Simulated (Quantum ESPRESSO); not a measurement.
Wanted: an ASE script for a Quantum ESPRESSO 7.5 run.

```
Task                : single point
Functional          : PBEsol
Potentials or basis : GBRV 1.5 PBEsol
Cutoff              : 612 eV
Density cutoff      : 4898 eV
k mesh              : 7 × 7 × 7
Occupations         : fermi-dirac, width 0.05 eV
Spin                : no spin polarisation
Mixing beta         : 0.5
Most SCF iterations : 120
SCF threshold       : 4e-10 Ry
```

The structure of LaSb lies in LaSb.xyz:

```xyz
2
Lattice="0.0000000000 3.2450000000 3.2450000000 3.2450000000 0.0000000000 3.2450000000 3.2450000000 3.2450000000 0.0000000000" Properties=species:S:1:pos:R:3 pbc="T T T"
La     0.0000000000      0.0000000000      0.0000000000
Sb     3.2450000000      3.2450000000      3.2450000000
```

These files were run (other wordings do the same):

run.py

```python
import numpy as np
from ase.calculators.espresso import Espresso, EspressoProfile
from ase.io import read

atoms = read('LaSb.xyz')

input_data = {
    'control': {'calculation': 'scf', 'prefix': 'pwscf', 'outdir': './tmp', 'tprnfor': True, 'tstress': True, 'disk_io': 'nowf'},
    'system': {'ecutwfc': 45.0, 'ecutrho': 360.0, 'nbnd': 20, 'occupations': 'smearing', 'smearing': 'fd', 'degauss': 0.00367493},
    'electrons': {'conv_thr': 4e-10, 'electron_maxstep': 120, 'mixing_beta': 0.5},
}
pseudopotentials = {'La': 'la_pbesol_v1.uspp.F.UPF', 'Sb': 'sb_pbesol_v1.4.uspp.F.UPF'}
profile = EspressoProfile(command='mpirun -n 2 pw.x -nk 2', pseudo_dir='pseudo')
dft = Espresso(profile=profile, input_data=input_data, pseudopotentials=pseudopotentials, kpts=(7, 7, 7), koffset=(0, 0, 0))
atoms.calc = dft

print(f'energy {atoms.get_potential_energy():.8f} eV')
print('forces (eV/A)')
print(np.round(atoms.get_forces(), 6))
print('stress (eV/A^3, Voigt)')
print(np.round(atoms.get_stress(), 8))
print(f'Fermi level {dft.get_fermi_level():.4f} eV')
```

Potentials or basis: GBRV 1.5 PBEsol.

The run is started by

```sh
$ OMP_NUM_THREADS=1 python run.py
```

It gave:

```yaml
Pressure: -1.0 GPa
Band_gap_on_the_k_mesh: none (metal or under the smearing width)
```

Wall time 27 s on 2 MPI ranks on Arm Neoverse V1 (shared host), peak memory 0.62 GiB a rank.
